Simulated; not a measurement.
AgI: input, output and frames of a trajectory

These are results of DFT PBE, scalar-relativistic, plane waves, PAW, not measurements. Settings: plane waves to 420 eV, k-mesh 2×2×2 (shifted by 0.5, 0.5, 0.5 steps), Fermi–Dirac smearing 0.1 eV. The mesh is coarse. No spin polarisation.

16 atoms, starting at 1.04 times the perfect crystal's volume (space group F-43m, the cell as given, not relaxed at this level); Nosé–Hoover thermostat at 1200 K, fixed cell; 20 steps of 6 fs. The run is short and not equilibrated. The time step is on the long side.

Self-consistency was reached.

It took 97 s on 4 threads of Intel(R) Xeon(R) 6975P-C (Granite Rapids) (shared host), peak memory 2.1 GiB.

Command:
```bash
dft run input.yaml --threads 4 --pin off --max-ram 5120MiB --backend cpu --events-out ev --progress --plain --runs-dir out
```

Input:
```yaml
crystal:
  lattice:
    - [6.5581808209, 0.0, -6.5581808209]
    - [0.0, 6.5581808209, -6.5581808209]
    - [6.5581808209, 6.5581808209, 0.0]
  atoms:
    - { symbol: Ag, position: [0.5, 0.5, 0.0] }
    - { symbol: Ag, position: [0.5, 0.5, 0.5] }
    - { symbol: Ag, position: [0.5, 0.0, 0.0] }
    - { symbol: Ag, position: [0.5, 0.0, 0.5] }
    - { symbol: Ag, position: [0.0, 0.5, 0.0] }
    - { symbol: Ag, position: [0.0, 0.5, 0.5] }
    - { symbol: Ag, position: [0.0, 0.0, 0.0] }
    - { symbol: Ag, position: [0.0, 0.0, 0.5] }
    - { symbol: I, position: [0.125, 0.125, 0.125] }
    - { symbol: I, position: [0.125, 0.125, 0.625] }
    - { symbol: I, position: [0.125, 0.625, 0.125] }
    - { symbol: I, position: [0.125, 0.625, 0.625] }
    - { symbol: I, position: [0.625, 0.125, 0.125] }
    - { symbol: I, position: [0.625, 0.125, 0.625] }
    - { symbol: I, position: [0.625, 0.625, 0.125] }
    - { symbol: I, position: [0.625, 0.625, 0.625] }
basis:
  ecutwfc: 420
kpoints:
  mp_grid: { grid: [2, 2, 2], shift: [0.5, 0.5, 0.5] }
hamiltonian:
  xc: pbe
scf:
  occupations: { method: fermi_dirac, width: 0.1034 }
  lower_state_search: "off"
  convergence: { dr2_threshold: 1.0e-07 }
output:
  forces: true
  stress: true
md:
  timestep: 6.0
  n_steps: 20
  ensemble: nvt_nose_hoover
  temperature: 1200.0
  initial_velocities: maxwell_boltzmann
  seed: 7349
```

Output (its end):
```
...
SCF converged after 7 iterations
Free energy (F): -120830.835529 eV
Harris-Foulkes:  -120830.835529 eV  (|F-HF|=2.99e-8)
Internal energy: -120830.835466 eV  (E = F + TS)
E sigma→0 (E₀):  -120830.835497 eV
Entropy (-TS):   -0.000062 eV (-0.004 meV/atom)
Fermi energy:    7.299592 eV
--- Per-component energies (eV) ---
  E_band       = -6339.843067
  E_kinetic    = 5735.809755
  E_local      = -44832.062451  (includes V_loc(G=0)·N_el)
  E_nonlocal   = -64.805507
  E_hartree    = 21186.027796
  E_xc         = -2491.913879
  E_vxc        = -2892.036641  (∫ρ·V_xc dr)
  E_paw        = -69768.229628  (= ΣΔE_a)
  E_vpaw       = -6658.810579  (= ΣTr[D̂ρ^β])
  E_aug_tail   = 0.002496  (compensation charges beyond the density's cutoff)
  E_ewald      = -30595.664048
  E_smearing   = -0.000062  (= −TS)
  E_closure    = -0.000000  (closes the sum)
  Σ components = -120830.835529   (vs F -120830.835529, Δ=0.00e0)
--- Forces (eV/Å), atoms counted from 1 ---
  atom   1  Ag     0.12051443     0.33585041     0.11722874
  atom   2  Ag    -0.25067495    -0.09482864     0.18194793
  atom   3  Ag     0.15777954    -0.38177216    -0.15851416
  atom   4  Ag     0.24671905    -0.21264804    -0.20635742
  atom   5  Ag    -0.34116509     0.21854480    -0.04036597
  atom   6  Ag     0.17792737     0.06326675     0.18695530
  atom   7  Ag    -0.77998081    -1.10345639     0.43013248
  atom   8  Ag    -0.49491074    -0.51031412     1.25131275
  atom   9  I      0.60875227     0.54851220    -0.91868611
  atom  10  I      0.19610681     1.52455587    -0.35991265
  atom  11  I      0.18118000    -0.31940081     0.14729443
  atom  12  I     -0.01053596     0.20855472    -0.19528475
  atom  13  I     -0.70521210    -0.16292140     0.21807057
  atom  14  I      0.76557139     0.32772839    -0.02743004
  atom  15  I     -0.09628777    -0.20960631    -0.48196454
  atom  16  I      0.22424387    -0.23208677    -0.14443563
  max |Σ_I F_I| component: 2.73e-5 eV/Å
--- Stress (GPa, compression-positive) ---
        1.852711       0.813874      -0.775817
        0.813874       1.652850      -0.432707
       -0.775817      -0.432707       1.679395
  P = ⅓ Tr σ = 1.7283 GPa (17.283 kbar)
--- MD trajectory: 20 steps, t = 0.0 → 120.0 fs ---
  final state: T = 907.3 K   F+E_penalty+E_count = -120830.83552856 eV   E_kin = 1.759160 eV
  conserved energy: peak-to-peak 7.180e-3 eV (4.487e-4 eV/atom) over 120.0 fs
```

Frames along the run (Å, eV/Å; dE is the potential energy from the first frame):

```xyz
16
Lattice="6.558 0.000 -6.558 0.000 6.558 -6.558 6.558 6.558 0.000" Properties=species:S:1:pos:R:3:forces:R:3 pbc="T T T" time_fs=0.00 dE_eV=0.0000 T_K=1200
Ag    3.279    3.279   -6.558    0.011    0.011   -0.011
Ag    6.558    6.558   -6.558    0.011    0.011   -0.011
Ag    3.279    0.000   -3.279    0.011    0.011   -0.011
Ag    6.558    3.279   -3.279    0.011    0.011   -0.011
Ag    0.000    3.279   -3.279    0.011    0.011   -0.011
Ag    3.279    6.558   -3.279    0.011    0.011   -0.011
Ag    0.000    0.000    0.000    0.011    0.011   -0.011
Ag    3.279    3.279    0.000    0.011    0.011   -0.011
I     1.640    1.640   -1.640   -0.011   -0.011    0.011
I     4.919    4.919   -1.640   -0.011   -0.011    0.011
I     1.640    4.919   -4.919   -0.011   -0.011    0.011
I     4.919    8.198   -4.919   -0.011   -0.011    0.011
I     4.919    1.640   -4.919   -0.011   -0.011    0.011
I     8.198    4.919   -4.919   -0.011   -0.011    0.011
I     4.919    4.919   -8.198   -0.011   -0.011    0.011
I     8.198    8.198   -8.198   -0.011   -0.011    0.011
16
Lattice="6.558 0.000 -6.558 0.000 6.558 -6.558 6.558 6.558 0.000" Properties=species:S:1:pos:R:3:forces:R:3 pbc="T T T" time_fs=12.00 dE_eV=0.0993 T_K=1149
Ag    3.336    3.227   -6.609   -0.162    0.103    0.016
Ag    6.609    6.576   -6.533   -0.182    0.064   -0.005
Ag    3.276    0.046   -3.258    0.043   -0.090   -0.087
Ag    6.538    3.292   -3.295    0.017   -0.026    0.041
Ag    0.037    3.265   -3.276   -0.074    0.091   -0.011
Ag    3.251    6.558   -3.305   -0.049   -0.127    0.117
Ag   -0.029   -0.038   -0.058    0.203    0.268    0.208
Ag    3.285    3.268   -0.042    0.074    0.071    0.193
I     1.651    1.658   -1.602   -0.076   -0.075   -0.104
I     4.971    4.927   -1.573   -0.406   -0.193   -0.392
I     1.611    4.925   -4.968    0.131   -0.125    0.141
I     4.894    8.165   -4.864    0.078    0.169   -0.110
I     4.932    1.660   -4.962   -0.017   -0.165    0.208
I     8.142    4.921   -4.936    0.343   -0.059    0.185
I     4.924    4.940   -8.142    0.013    0.029   -0.261
I     8.163    8.187   -8.180    0.066    0.064   -0.140
16
Lattice="6.558 0.000 -6.558 0.000 6.558 -6.558 6.558 6.558 0.000" Properties=species:S:1:pos:R:3:forces:R:3 pbc="T T T" time_fs=18.00 dE_eV=0.2272 T_K=1083
Ag    3.363    3.201   -6.634   -0.250    0.139    0.004
Ag    6.634    6.585   -6.521   -0.292    0.096   -0.006
Ag    3.275    0.068   -3.248    0.063   -0.129   -0.115
Ag    6.528    3.299   -3.303    0.016   -0.043    0.070
Ag    0.055    3.258   -3.275   -0.109    0.122   -0.018
Ag    3.237    6.557   -3.317   -0.101   -0.187    0.172
Ag   -0.043   -0.055   -0.086    0.370    0.478    0.377
Ag    3.289    3.263   -0.063    0.117    0.111    0.291
I     1.657    1.667   -1.583   -0.122   -0.119   -0.165
I     4.996    4.930   -1.541   -0.657   -0.382   -0.643
I     1.597    4.927   -4.992    0.193   -0.173    0.219
I     4.883    8.149   -4.838    0.139    0.261   -0.172
I     4.939    1.670   -4.983   -0.008   -0.245    0.313
I     8.115    4.922   -4.945    0.507   -0.103    0.276
I     4.926    4.950   -8.114    0.020    0.059   -0.381
I     8.146    8.181   -8.171    0.114    0.115   -0.222
16
Lattice="6.558 0.000 -6.558 0.000 6.558 -6.558 6.558 6.558 0.000" Properties=species:S:1:pos:R:3:forces:R:3 pbc="T T T" time_fs=30.00 dE_eV=0.6183 T_K=886
Ag    3.416    3.151   -6.684   -0.421    0.197   -0.061
Ag    6.681    6.604   -6.496   -0.521    0.167   -0.010
Ag    3.273    0.112   -3.229    0.107   -0.190   -0.157
Ag    6.507    3.312   -3.318    0.006   -0.071    0.130
Ag    0.091    3.246   -3.272   -0.164    0.170   -0.044
Ag    3.208    6.553   -3.340   -0.229   -0.298    0.268
Ag   -0.066   -0.085   -0.138    0.838    1.056    0.816
Ag    3.297    3.254   -0.101    0.221    0.204    0.475
I     1.668    1.684   -1.547   -0.236   -0.224   -0.293
I     5.040    4.934   -1.483   -1.262   -0.932   -1.230
I     1.571    4.931   -5.039    0.304   -0.257    0.387
I     4.860    8.120   -4.785    0.281    0.442   -0.292
I     4.952    1.688   -5.022    0.024   -0.403    0.526
I     8.066    4.923   -4.959    0.805   -0.220    0.458
I     4.931    4.972   -8.063    0.024    0.123   -0.583
I     8.114    8.172   -8.156    0.223    0.237   -0.391
16
Lattice="6.558 0.000 -6.558 0.000 6.558 -6.558 6.558 6.558 0.000" Properties=species:S:1:pos:R:3:forces:R:3 pbc="T T T" time_fs=36.00 dE_eV=0.8510 T_K=770
Ag    3.440    3.127   -6.710   -0.499    0.222   -0.108
Ag    6.702    6.615   -6.484   -0.630    0.200   -0.007
Ag    3.273    0.133   -3.220    0.129   -0.214   -0.172
Ag    6.497    3.318   -3.325    0.000   -0.083    0.159
Ag    0.108    3.240   -3.271   -0.187    0.188   -0.059
Ag    3.192    6.550   -3.350   -0.295   -0.347    0.306
Ag   -0.073   -0.096   -0.160    1.091    1.374    1.040
Ag    3.302    3.250   -0.118    0.273    0.250    0.561
I     1.672    1.691   -1.530   -0.297   -0.280   -0.357
I     5.057    4.932   -1.458   -1.567   -1.235   -1.518
I     1.559    4.932   -5.061    0.353   -0.295    0.470
I     4.850    8.107   -4.761    0.355    0.524   -0.345
I     4.959    1.695   -5.040    0.041   -0.477    0.627
I     8.044    4.923   -4.964    0.933   -0.282    0.541
I     4.934    4.983   -8.040    0.021    0.153   -0.664
I     8.098    8.168   -8.150    0.281    0.302   -0.475
16
Lattice="6.558 0.000 -6.558 0.000 6.558 -6.558 6.558 6.558 0.000" Properties=species:S:1:pos:R:3:forces:R:3 pbc="T T T" time_fs=48.00 dE_eV=1.2547 T_K=576
Ag    3.484    3.081   -6.762   -0.618    0.261   -0.206
Ag    6.738    6.638   -6.459   -0.810    0.247    0.021
Ag    3.273    0.172   -3.204    0.169   -0.253   -0.194
Ag    6.477    3.329   -3.338   -0.013   -0.107    0.210
Ag    0.140    3.231   -3.270   -0.224    0.216   -0.088
Ag    3.157    6.540   -3.368   -0.405   -0.421    0.355
Ag   -0.078   -0.102   -0.195    1.390    1.800    1.287
Ag    3.316    3.245   -0.146    0.345    0.310    0.719
I     1.678    1.704   -1.500   -0.404   -0.373   -0.474
I     5.077    4.917   -1.422   -1.927   -1.603   -1.869
I     1.538    4.931   -5.101    0.431   -0.364    0.615
I     4.833    8.086   -4.713    0.479    0.651   -0.422
I     4.973    1.705   -5.070    0.057   -0.598    0.793
I     8.009    4.919   -4.970    1.134   -0.384    0.662
I     4.939    5.007   -7.999    0.003    0.196   -0.780
I     8.069    8.162   -8.142    0.393    0.421   -0.628
16
Lattice="6.558 0.000 -6.558 0.000 6.558 -6.558 6.558 6.558 0.000" Properties=species:S:1:pos:R:3:forces:R:3 pbc="T T T" time_fs=54.00 dE_eV=1.3730 T_K=523
Ag    3.503    3.058   -6.790   -0.650    0.274   -0.247
Ag    6.752    6.651   -6.447   -0.870    0.255    0.049
Ag    3.274    0.191   -3.197    0.186   -0.268   -0.201
Ag    6.467    3.334   -3.343   -0.018   -0.119    0.228
Ag    0.156    3.228   -3.269   -0.238    0.226   -0.101
Ag    3.138    6.533   -3.375   -0.438   -0.439    0.361
Ag   -0.074   -0.097   -0.206    1.350    1.800    1.247
Ag    3.324    3.244   -0.157    0.349    0.311    0.790
I     1.679    1.709   -1.486   -0.437   -0.399   -0.524
I     5.080    4.904   -1.411   -1.889   -1.556   -1.866
I     1.529    4.929   -5.118    0.457   -0.395    0.670
I     4.826    8.078   -4.691    0.519    0.689   -0.442
I     4.980    1.708   -5.082    0.047   -0.638    0.849
I     7.996    4.916   -4.970    1.201   -0.410    0.691
I     4.942    5.020   -7.981   -0.010    0.205   -0.816
I     8.056    8.161   -8.141    0.441    0.465   -0.690
16
Lattice="6.558 0.000 -6.558 0.000 6.558 -6.558 6.558 6.558 0.000" Properties=species:S:1:pos:R:3:forces:R:3 pbc="T T T" time_fs=66.00 dE_eV=1.4198 T_K=519
Ag    3.536    3.016   -6.848   -0.647    0.284   -0.291
Ag    6.772    6.679   -6.421   -0.913    0.230    0.131
Ag    3.278    0.227   -3.184    0.213   -0.294   -0.210
Ag    6.446    3.343   -3.352   -0.022   -0.143    0.245
Ag    0.184    3.223   -3.269   -0.261    0.242   -0.121
Ag    3.094    6.515   -3.386   -0.444   -0.427    0.338
Ag   -0.053   -0.070   -0.218    0.904    1.352    0.897
Ag    3.344    3.245   -0.171    0.262    0.221    0.925
I     1.678    1.716   -1.463   -0.434   -0.385   -0.601
I     5.070    4.863   -1.405   -1.383   -0.974   -1.559
I     1.515    4.922   -5.148    0.476   -0.449    0.733
I     4.816    8.067   -4.650    0.540    0.703   -0.438
I     4.995    1.709   -5.099   -0.023   -0.664    0.889
I     7.979    4.906   -4.965    1.266   -0.389    0.669
I     4.948    5.048   -7.952   -0.043    0.193   -0.844
I     8.033    8.163   -8.143    0.508    0.500   -0.761
16
Lattice="6.558 0.000 -6.558 0.000 6.558 -6.558 6.558 6.558 0.000" Properties=species:S:1:pos:R:3:forces:R:3 pbc="T T T" time_fs=72.00 dE_eV=1.3831 T_K=553
Ag    3.550    2.996   -6.879   -0.610    0.282   -0.288
Ag    6.778    6.695   -6.407   -0.894    0.201    0.177
Ag    3.281    0.244   -3.179    0.223   -0.305   -0.212
Ag    6.435    3.347   -3.355   -0.019   -0.154    0.241
Ag    0.197    3.222   -3.270   -0.270    0.247   -0.127
Ag    3.070    6.503   -3.390   -0.414   -0.397    0.312
Ag   -0.037   -0.049   -0.219    0.593    0.998    0.680
Ag    3.355    3.247   -0.173    0.165    0.127    0.994
I     1.676    1.718   -1.453   -0.389   -0.338   -0.632
I     5.059    4.838   -1.408   -1.012   -0.539   -1.349
I     1.509    4.916   -5.161    0.468   -0.468    0.736
I     4.814    8.064   -4.631    0.518    0.679   -0.418
I     5.003    1.706   -5.104   -0.085   -0.649    0.871
I     7.976    4.900   -4.960    1.265   -0.340    0.620
I     4.950    5.063   -7.941   -0.060    0.171   -0.838
I     8.024    8.166   -8.148    0.523    0.485   -0.765
16
Lattice="6.558 0.000 -6.558 0.000 6.558 -6.558 6.558 6.558 0.000" Properties=species:S:1:pos:R:3:forces:R:3 pbc="T T T" time_fs=84.00 dE_eV=1.2899 T_K=643
Ag    3.572    2.958   -6.945   -0.475    0.272   -0.233
Ag    6.782    6.729   -6.377   -0.789    0.124    0.254
Ag    3.290    0.275   -3.170    0.232   -0.324   -0.212
Ag    6.413    3.354   -3.359    0.000   -0.174    0.205
Ag    0.222    3.222   -3.273   -0.286    0.252   -0.130
Ag    3.016    6.476   -3.395   -0.298   -0.297    0.246
Ag    0.000    0.003   -0.215    0.015    0.272    0.360
Ag    3.380    3.251   -0.169   -0.114   -0.136    1.144
I     1.669    1.719   -1.440   -0.209   -0.163   -0.695
I     5.029    4.784   -1.426   -0.290    0.342   -1.012
I     1.503    4.901   -5.180    0.419   -0.484    0.686
I     4.813    8.064   -4.595    0.421    0.582   -0.355
I     5.018    1.696   -5.107   -0.251   -0.569    0.769
I     7.980    4.884   -4.944    1.207   -0.185    0.465
I     4.955    5.095   -7.925   -0.092    0.102   -0.792
I     8.009    8.177   -8.163    0.509    0.386   -0.700
16
Lattice="6.558 0.000 -6.558 0.000 6.558 -6.558 6.558 6.558 0.000" Properties=species:S:1:pos:R:3:forces:R:3 pbc="T T T" time_fs=90.00 dE_eV=1.2555 T_K=688
Ag    3.580    2.939   -6.980   -0.384    0.269   -0.186
Ag    6.780    6.747   -6.360   -0.711    0.084    0.277
Ag    3.295    0.290   -3.166    0.231   -0.333   -0.209
Ag    6.401    3.357   -3.360    0.020   -0.181    0.169
Ag    0.233    3.223   -3.275   -0.293    0.251   -0.126
Ag    2.987    6.461   -3.397   -0.221   -0.235    0.215
Ag    0.019    0.031   -0.211   -0.215   -0.051    0.286
Ag    3.393    3.253   -0.161   -0.268   -0.281    1.223
I     1.664    1.719   -1.435   -0.081   -0.043   -0.734
I     5.012    4.757   -1.439   -0.003    0.719   -0.904
I     1.501    4.891   -5.187    0.382   -0.478    0.633
I     4.814    8.067   -4.578    0.353    0.519   -0.319
I     5.024    1.688   -5.106   -0.345   -0.511    0.694
I     7.987    4.874   -4.933    1.156   -0.091    0.373
I     4.958    5.112   -7.920   -0.104    0.057   -0.754
I     8.003    8.184   -8.174    0.482    0.305   -0.635
16
Lattice="6.558 0.000 -6.558 0.000 6.558 -6.558 6.558 6.558 0.000" Properties=species:S:1:pos:R:3:forces:R:3 pbc="T T T" time_fs=102.00 dE_eV=1.2175 T_K=774
Ag    3.595    2.904   -7.055   -0.181    0.278   -0.068
Ag    6.769    6.785   -6.322   -0.529    0.007    0.278
Ag    3.309    0.317   -3.161    0.218   -0.350   -0.197
Ag    6.378    3.361   -3.361    0.083   -0.193    0.056
Ag    0.254    3.227   -3.280   -0.308    0.244   -0.106
Ag    2.924    6.426   -3.398   -0.053   -0.106    0.173
Ag    0.057    0.088   -0.200   -0.551   -0.592    0.285
Ag    3.416    3.254   -0.133   -0.510   -0.510    1.346
I     1.653    1.718   -1.433    0.220    0.230   -0.829
I     4.977    4.708   -1.475    0.335    1.267   -0.748
I     1.500    4.867   -5.196    0.297   -0.437    0.478
I     4.819    8.076   -4.546    0.204    0.384   -0.256
I     5.035    1.668   -5.097   -0.527   -0.376    0.515
I     8.010    4.855   -4.909    1.023    0.099    0.187
I     4.961    5.147   -7.916   -0.116   -0.046   -0.659
I     7.995    8.200   -8.202    0.395    0.101   -0.456
16
Lattice="6.558 0.000 -6.558 0.000 6.558 -6.558 6.558 6.558 0.000" Properties=species:S:1:pos:R:3:forces:R:3 pbc="T T T" time_fs=108.00 dE_eV=1.2054 T_K=816
Ag    3.602    2.887   -7.094   -0.077    0.292   -0.004
Ag    6.760    6.805   -6.302   -0.433   -0.027    0.257
Ag    3.317    0.329   -3.159    0.203   -0.359   -0.187
Ag    6.366    3.362   -3.361    0.129   -0.199   -0.021
Ag    0.263    3.231   -3.284   -0.317    0.237   -0.089
Ag    2.891    6.408   -3.397    0.030   -0.045    0.167
Ag    0.074    0.115   -0.192   -0.665   -0.807    0.331
Ag    3.425    3.252   -0.112   -0.561   -0.561    1.362
I     1.649    1.719   -1.435    0.371    0.361   -0.876
I     4.960    4.687   -1.496    0.370    1.425   -0.654
I     1.501    4.852   -5.199    0.254   -0.405    0.379
I     4.823    8.083   -4.530    0.129    0.320   -0.231
I     5.038    1.656   -5.090   -0.603   -0.305    0.418
I     8.027    4.845   -4.896    0.944    0.186    0.104
I     4.963    5.166   -7.917   -0.115   -0.101   -0.603
I     7.993    8.209   -8.218    0.341   -0.012   -0.353
16
Lattice="6.558 0.000 -6.558 0.000 6.558 -6.558 6.558 6.558 0.000" Properties=species:S:1:pos:R:3:forces:R:3 pbc="T T T" time_fs=120.00 dE_eV=1.1734 T_K=907
Ag    3.615    2.855   -7.174    0.121    0.336    0.117
Ag    6.739    6.845   -6.257   -0.251   -0.095    0.182
Ag    3.335    0.351   -3.157    0.158   -0.382   -0.159
Ag    6.343    3.362   -3.361    0.247   -0.213   -0.206
Ag    0.278    3.241   -3.291   -0.341    0.219   -0.040
Ag    2.824    6.370   -3.395    0.178    0.063    0.187
Ag    0.102    0.163   -0.174   -0.780   -1.103    0.430
Ag    3.439    3.242   -0.055   -0.495   -0.510    1.251
I     1.642    1.723   -1.447    0.609    0.549   -0.919
I     4.928    4.657   -1.546    0.196    1.525   -0.360
I     1.505    4.819   -5.202    0.181   -0.319    0.147
I     4.832    8.099   -4.500   -0.011    0.209   -0.195
I     5.040    1.628   -5.072   -0.705   -0.163    0.218
I     8.069    4.827   -4.868    0.766    0.328   -0.027
I     4.965    5.202   -7.923   -0.096   -0.210   -0.482
I     7.991    8.228   -8.255    0.224   -0.232   -0.144
```